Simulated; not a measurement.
**CoCl2: competing structures**

All numbers below come from an electronic-structure code, DFT r2SCAN, scalar-relativistic, plane waves, PAW. All cells share a 500 eV cutoff and Γ-centred k meshes spaced at most 0.3 Å⁻¹ (0.19 for metals, 2π included).

All energies are static (0 K, no zero-point motion). The comparison covers the computed candidates alone. Weakly bound directions are ill-defined at this level, which has no dispersion term (CoCl2 R-3m, CoCl2 P-3m1). The magnetic state reached may not be the lowest. Compounds of this kind are mostly antiferromagnets with correlated d electrons. The runs began with parallel moments and used no Hubbard U, so such a phase can lie too high, and one that is known to be stable (NiO, say) can come out unstable. Magnetic atoms first started from parallel or listed moments, and other orders weren't tried. The functional can misorder magnetic and non-magnetic phases.

| # | started from | space group | atoms | V (Å³/atom) | ΔE (meV/atom) | gap on mesh (eV) | net m per atom / largest site m (μB) |
| --- | --- | --- | --- | --- | --- | --- | --- |
| 1 | database cell | R-3m (No. 166) | 3 | 21.7 | 0 | 1.55 | 1.00 / 2.61 |
| 2 | database cell | P-3m1 (No. 164) | 3 | 21.7 | 0 | 1.54 | 1.00 / 2.61 |

The first two are tied within the noise. The first: Space group R-3m (No. 166), trigonal, a = 3.550 Å, c = 17.932 Å. Co is coordinated by 6 Cl at 2.44 Å; Cl is coordinated by 3 Co at 2.44 Å. Its energy against the elements is -1.021 eV/atom. The zero of energy is the lowest elemental structures computed at the same level (Cl₂ as a molecule); no fitted shifts are applied.

```xyz
3
Lattice="1.7748 1.0247 5.9775 -1.7748 1.0247 5.9775 0.0000 -2.0493 5.9775" Properties=species:S:1:pos:R:3 pbc="T T T"
Co    0.0000    0.0000    0.0000
Cl    0.0000    0.0000   13.2745
Cl    0.0000    0.0000    4.6578
```

The second: Space group P-3m1 (No. 164), trigonal, a = 3.549 Å, c = 5.979 Å. Co is coordinated by 6 Cl at 2.44 Å; Cl is coordinated by 3 Co at 2.44 Å.

Time and hardware: 5 of the runs behind this needed 39 s to 6 min of wall time each (median 2.1 min), on one thread of Arm Neoverse V1 or Arm Neoverse V2 (where recorded). Launch command of the longest: `dft run input.yaml --threads 1 --pin off --max-ram 2560MiB --backend cpu --events-out ev --progress --plain --runs-dir out`. Some hosts were shared, and the program was a development build.
